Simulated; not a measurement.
# YbO: frozen-core PAW against all-electron methods

```
Yb O
1.0
     0.00000    2.42349    2.27955
     2.42349    0.00000    2.27955
     2.42349    2.42349    0.00000
Yb O
1 1
Direct
  0.00000 0.00000 0.00000
  0.50000 0.50000 0.50000
```

Atoms are numbered in the order listed.

The cell is the one relaxed in the Materials Project (mp-1216), not relaxed further here; entries there can be hypothetical. The listed cell was then made from it by scaling, straining or moving an atom.

Semilocal functionals without a Hubbard term describe localised f shells poorly; where the shell is localised, the real material differs.

No spin–orbit coupling, which matters for the heavy atoms here.

Levels of theory: DFT, LDA, PAW with the program's default frozen-core files, scalar-relativistic; DFT, LDA, all-electron PAW with datasets made for the crystal, scalar-relativistic; DFT, LDA, all-electron LAPW, scalar-relativistic.

For PAW: a Γ-centred 10×10×10 k mesh, Fermi–Dirac smearing of 0.01 eV, cutoff 420 eV, no spin polarisation; the PAW files were made with PBE, and the program remakes their frozen cores for this functional. The crystal-made all-electron datasets (AE datasets) take a cutoff of 400 eV at this cell. LAPW targets a basis error of 0.5 meV/atom. The runs share mesh, smearing and spin set-up. Plane-wave (PAW) pressures include the program's estimate of the Pulay term.

Stress and pressure are positive in compression.

The change that made this cell: z strained by -4 % at fixed volume.

Spin–orbit coupling is left out, which moves gradients at and beside heavy atoms by some per cent and at worst by a factor of two.

In a metal, gradients converge slowly with the k mesh: the values move by tens of per cent from one mesh to another, at times in sign, so only the comparison on one mesh counts.

```
                             quantity     PAW  AE datasets    LAPW
                       pressure (GPa)   -5.92        -5.88   -5.88
                      stress xx (GPa)  -11.02       -10.99  -10.99
                      stress zz (GPa)    4.27         4.35    4.34
field gradient Vzz at Yb1 (10²¹ V/m²)  -17.91       -18.49       –
 field gradient Vzz at O2 (10²¹ V/m²)   -2.15        -2.13       –
```

PAW's pressure differs from the LAPW value by -0.05 GPa.

Cost: 3 timed runs behind this (inputs of 2 atoms) took 7.5 to 62 s of wall time each, on one thread of Arm Neoverse V1. Launch command: `dft run input.yaml --threads 1 --pin off --max-ram 3072MiB --backend cpu --events-out ev --progress --plain --runs-dir out`. The hosts were shared with other jobs. The program was a development build.
